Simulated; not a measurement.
**LaGe2: how the settings move a single-point run**

How sensitive is a single-point run of LaGe2 to its settings? A reference run comes first, then two runs with altered input.

Program: an electronic-structure code. Level of theory: reference: DFT, PBEsol, all-electron PAW with datasets made for the crystal, scalar-relativistic. These are calculated values, not measurements.

## 1. The starting structure

It takes space group I4_1/amd (No. 141, tetragonal). The conventional cell has a = 4.321 Å, b = 4.321 Å, c = 15.681 Å, α = 90.00°, β = 90.00°, γ = 90.00°. La (site symmetry -4m2) is surrounded by 12 Ge at 3.32 to 3.41 Å. Ge (site symmetry 2mm) has 3 Ge at 2.54 to 2.58 Å as nearest neighbours.

Structure file:

```
CELL_PARAMETERS angstrom
-2.16049 2.16049 7.84055
2.16049 -2.16049 7.84055
2.16049 2.16049 -7.84055
ATOMIC_POSITIONS crystal
La 0.25000 0.75000 0.50000
La 0.50000 0.50000 0.00000
Ge 0.66788 0.16788 0.50000
Ge 0.08212 0.08212 0.00000
Ge 0.83212 0.33212 0.50000
Ge 0.91788 0.91788 0.00000
```

## 2. Baseline

Input file input.yaml:

```yaml
crystal:
  lattice:
    - [-2.160492, 2.160492, 7.840547]
    - [2.160492, -2.160492, 7.840547]
    - [2.160492, 2.160492, -7.840547]
  atoms:
    - { symbol: La, position: [0.25, 0.75, 0.5] }
    - { symbol: La, position: [0.5, 0.5, 0.0] }
    - { symbol: Ge, position: [0.667876, 0.167876, 0.5] }
    - { symbol: Ge, position: [0.082124, 0.082124, 0.0] }
    - { symbol: Ge, position: [0.832124, 0.332124, 0.5] }
    - { symbol: Ge, position: [0.917876, 0.917876, 0.0] }
kpoints:
  mp_grid: { grid: [9, 9, 9] }
  band_path:
    path:
      - [0.0, 0.0, 0.0]
      - [0.0, 0.0, 0.5]
      - [0.25, 0.25, 0.25]
      - [0.0, 0.5, 0.0]
      - [0.0, 0.0, 0.0]
      - [0.5, 0.5, -0.5]
      - [0.268982465, 0.731017535, -0.268982465]
      - [-0.268982465, 0.268982465, 0.268982465]
      - [0.0, 0.0, 0.0]
    npoints: 8
scf:
  occupations: { method: fermi_dirac, width: 0.08 }
hamiltonian:
  xc: pbesol
  pseudopotentials: { kind: all_electron, datasets: crystal }
output:
  forces: true
  stress: true
  eigenvalues: true
  efg: { contact_densities: true }
```

Launch:

```bash
> dft run input.yaml --threads 2 --pin off --max-ram 6144MiB --backend cpu --events-out ev --progress --plain --runs-dir out
```

From the output:

```text
[...]
Basis set: ecut = 260 eV, 1373 PW (Γ), FFT grids on a1+a3, a2+a3, a3, exchange–correlation on 48×48×90 points (8 copies of the dense FFT grid, shifted against one another)
[...]
k-points: 75 of 729
[...]
SCF iter   1: F=—  HF=-690342.553033 eV  |F-HF|=—  |Δ(HF+E_count)|=         —  Δρ=1.53e-2  dr2=4.03e-1  ethr=6.00e-4  ⟨swp⟩=9.3  Hψ=22122  notcnv=0
preconditioner: auto → Kerker (q_TF=auto, 2.457 Å⁻¹)  [metal: Δε(μ)=0.036 eV  Ē_g=18.406 eV  σ=0.080 eV  W_gap=0.11  n_scr=34 (ndim 8)  ℏωp=26.4 eV  f_vac=0.000  D(μ)=2.38/eV (n_scr^D=12)]
SCF iter   2: F=—  HF=-690342.564492 eV  |F-HF|=—  |Δ(HF+E_count)|=   1.15e-2  Δρ=1.06e-2  dr2=2.05e-1  ethr=5.16e-4  ⟨swp⟩=2.3  Hψ=6943  notcnv=0  defer=1
[...]
SCF iter   9: F=—  HF=-690342.542333 eV  |F-HF|=—  |Δ(HF+E_count)|=   4.13e-8  Δρ=6.25e-6  dr2=1.33e-7  ethr=7.72e-10  ⟨swp⟩=4.3  Hψ=7916  notcnv=0
SCF iter  10: F=-690342.542333 eV  HF=-690342.542333 eV  |F-HF|=1.14e-8  |Δ(HF+E_count)|=   3.50e-8  Δρ=2.24e-6  dr2=1.50e-8  ethr=1.70e-10  ⟨swp⟩=4.5  Hψ=7753  notcnv=0
[...]
SCF converged after 10 iterations
Free energy (F): -690342.542331 eV
[...]
E sigma→0 (E₀):  -690342.516225 eV
[...]
Fermi energy:    13.538597 eV
[...]
  P = ⅓ Tr σ = -3.0507 GPa (-30.507 kbar)
[...]
```

Run time: 72 s. Hardware: 2 threads, shared host.

## 3. Changing settings: n_extra_bands 32

input.yaml: that of step 2 with these lines changed.

```diff
@@ -28,2 +28,3 @@
   occupations: { method: fermi_dirac, width: 0.08 }
+  n_extra_bands: 32
 hamiltonian:
```

Launch:

```bash
> dft run input.yaml --threads 2 --pin off --max-ram 6144MiB --backend cpu --events-out ev --progress --plain --runs-dir out
```

Log, shortened:

```text
[...]
scf.n_extra_bands = 32 over 39 filled bands (N_el = 78.0): the run solves 71 bands
La: output.efg is read without spin–orbit coupling, which moves field gradients at and beside such atoms by some per cent and up to a factor of two; PAW files take it under magnetization.noncollinear and magnetization.spin_orbit
[...]
Pseudopotentials: kind: all_electron
Pseudopotential: La, paw, valence charge 11, recommended cutoff 260 eV (normal), Koelling and Harmon's equation, gaussian nucleus
Pseudopotential: Ge, paw, valence charge 14, recommended cutoff 260 eV (normal), Koelling and Harmon's equation, gaussian nucleus
Functional definition: PBEsol
[...]
Crystal: 6 atoms, lattice volume = 146.390 Å³
Basis set: ecut = 260 eV, 1373 PW (Γ), FFT grids on a1+a3, a2+a3, a3, exchange–correlation on 48×48×90 points (8 copies of the dense FFT grid, shifted against one another)
Bands: 71, of which v1, the nominal top of the filled ones, is band 39 counted from 1 (38 counted from 0)
Symmetry: 16 space group operations
Space group: I41/amd (ITA 141), of the structure as read, at distance tolerance 5.3e-5 Å
k-points: 75 of 729
[...]
SCF iter   1: F=—  HF=-690342.553453 eV  |F-HF|=—  |Δ(HF+E_count)|=         —  Δρ=1.53e-2  dr2=4.01e-1  ethr=5.55e-4  ⟨swp⟩=3.3  Hψ=30915  notcnv=0
[...]
In the spheres:  the bands' charges fall short by 1.6e-6 e at most (sound up to 1e-3)
Fermi energy:    13.538601 eV
[...]
  The terms above E_closure are by the made datasets' own strengths, without shells solved beside the bands.
--- Forces (eV/Å), atoms counted from 1 ---
  atom   1  La    -0.00000000    -0.00000000     0.00000000
  atom   2  La    -0.00000000     0.00000000     0.00000000
  atom   3  Ge    -0.00000000     0.00000000     0.06196104
  atom   4  Ge     0.00000000     0.00000000    -0.06196104
  atom   5  Ge     0.00000000     0.00000000    -0.06196104
  atom   6  Ge     0.00000000     0.00000000     0.06196104
[...]
--- Stress (GPa, compression-positive) ---
       -2.996297      -0.000000       0.000000
       -0.000000      -2.996297       0.000000
        0.000000       0.000000      -3.159574
  P = ⅓ Tr σ = -3.0507 GPa (-30.507 kbar)
--- PAW observables at the nuclei: V_zz in 10²¹ V/m², potentials from the cell's mean, atoms counted from 1 ---
  atom   1  La V_zz =    +3.480318   η = 0.0000   by run symmetry: allowed
            electrostatic potential = -9873.436023 V   contact ρ = 2243558.687776 e/Å³
  atom   2  La V_zz =    +3.480318   η = 0.0000   by run symmetry: allowed
            electrostatic potential = -9873.436023 V   contact ρ = 2243558.687776 e/Å³
[...]
            electrostatic potential = -4323.667575 V   contact ρ = 209929.143677 e/Å³
[...]
            electrostatic potential = -4323.667575 V   contact ρ = 209929.143677 e/Å³
[...]
            electrostatic potential = -4323.667575 V   contact ρ = 209929.143677 e/Å³
[...]
            electrostatic potential = -4323.667575 V   contact ρ = 209929.143677 e/Å³
--- Band table (eV; the first three rows and the last of 75) ---
[...]
```

Wall time 98 s (2 threads, shared host).

Energy and cycle count are those of the reference, so the change (band count) left the result and the number of cycles as they were.

## 4. Changed: xc rpbe, dispersion d3bjatm

input.yaml: that of step 2 with these lines changed.

```diff
@@ -29,4 +29,5 @@
 hamiltonian:
-  xc: pbesol
+  xc: rpbe
   pseudopotentials: { kind: all_electron, datasets: crystal }
+  dispersion: d3bjatm
 output:
```

Launch:

```bash
> dft run input.yaml --threads 2 --pin off --max-ram 6144MiB --backend cpu --events-out ev --progress --plain --runs-dir out
```

Log, shortened:

```text
[...]
La: output.efg is read without spin–orbit coupling, which moves field gradients at and beside such atoms by some per cent and up to a factor of two; PAW files take it under magnetization.noncollinear and magnetization.spin_orbit
[...]
[... 3 set-up lines as earlier in the session ...]
Functional definition: RPBE
[...]
Crystal: 6 atoms, lattice volume = 146.390 Å³
Basis set: ecut = 260 eV, 1373 PW (Γ), FFT grids on a1+a3, a2+a3, a3, exchange–correlation on 48×48×90 points (8 copies of the dense FFT grid, shifted against one another)
Bands: 47, of which v1, the nominal top of the filled ones, is band 39 counted from 1 (38 counted from 0)
[...]
      -19.397148      -0.000000       0.000000
       -0.000000     -19.397148      -0.000000
        0.000000       0.000000     -18.608772
  P = ⅓ Tr σ = -19.1344 GPa (-191.344 kbar)
--- PAW observables at the nuclei: V_zz in 10²¹ V/m², potentials from the cell's mean, atoms counted from 1 ---
  atom   1  La V_zz =    +3.369476   η = 0.0000   by run symmetry: allowed
            electrostatic potential = -9875.962017 V   contact ρ = 2247889.102131 e/Å³
  atom   2  La V_zz =    +3.369476   η = 0.0000   by run symmetry: allowed
            electrostatic potential = -9875.962017 V   contact ρ = 2247889.102131 e/Å³
[...]
            electrostatic potential = -4325.668889 V   contact ρ = 210455.441983 e/Å³
[...]
            electrostatic potential = -4325.668889 V   contact ρ = 210455.441983 e/Å³
[...]
            electrostatic potential = -4325.668889 V   contact ρ = 210455.441982 e/Å³
[...]
            electrostatic potential = -4325.668889 V   contact ρ = 210455.441982 e/Å³
--- Band table (eV; the first three rows and the last of 75) ---
[...]
```

Wall time 69 s (2 threads, shared host).

Total energies don't compare across a change of functional; the pressure goes from -3.1 to -19.1 GPa and the largest force goes from 0.06 to 0.09 eV/Å. The dispersion term changed too.

## 5. Comparison

| run | ending | energy change | pressure (GPa) | gap (eV) | force (eV/Å) | cycles | time |
| --- | --- | --- | --- | --- | --- | --- | --- |
| reference | converged | 0 | -3.1 | 0.00 | 0.06 | 10 | 72 s |
| 1: n_extra_bands 32 | converged | 0.0 meV/atom | -3.1 | 0.00 | 0.06 | 10 | 98 s |
| 2: xc rpbe, dispersion d3bjatm | converged | not comparable | -19.1 | 0.00 | 0.09 | 10 | 69 s |

Residual by cycle in the longest SCF loop of each run; runs are numbered as in the table. The quantity is the density residual dr2, in eV.

| cycle | reference | run 1 | run 2 |
| --- | --- | --- | --- |
| 1 | 0.403 | 0.401 | 0.385 |
| 2 | 0.205 | 0.198 | 0.208 |
| 3 | 0.0133 | 0.0146 | 0.0183 |
| 4 | 0.00382 | 0.00389 | 0.00508 |
| 5 | 1.4e-4 | 2.7e-4 | 4.1e-4 |
| 6 | 4.2e-5 | 3.0e-5 | 6.0e-5 |
| 7 | 1.3e-5 | 1.2e-5 | 2.2e-5 |
| 8 | 6.0e-7 | 8.0e-7 | 1.6e-6 |
| 9 | 1.3e-7 | 1.6e-7 | 5.2e-7 |
| 10 | 1.5e-8 | 9.9e-9 | 5.3e-8 |

What this shows: «n_extra_bands 32» leaves the energy as it was. The pressure spans -19.1 to -3.1 GPa over the reference and the converged variants.
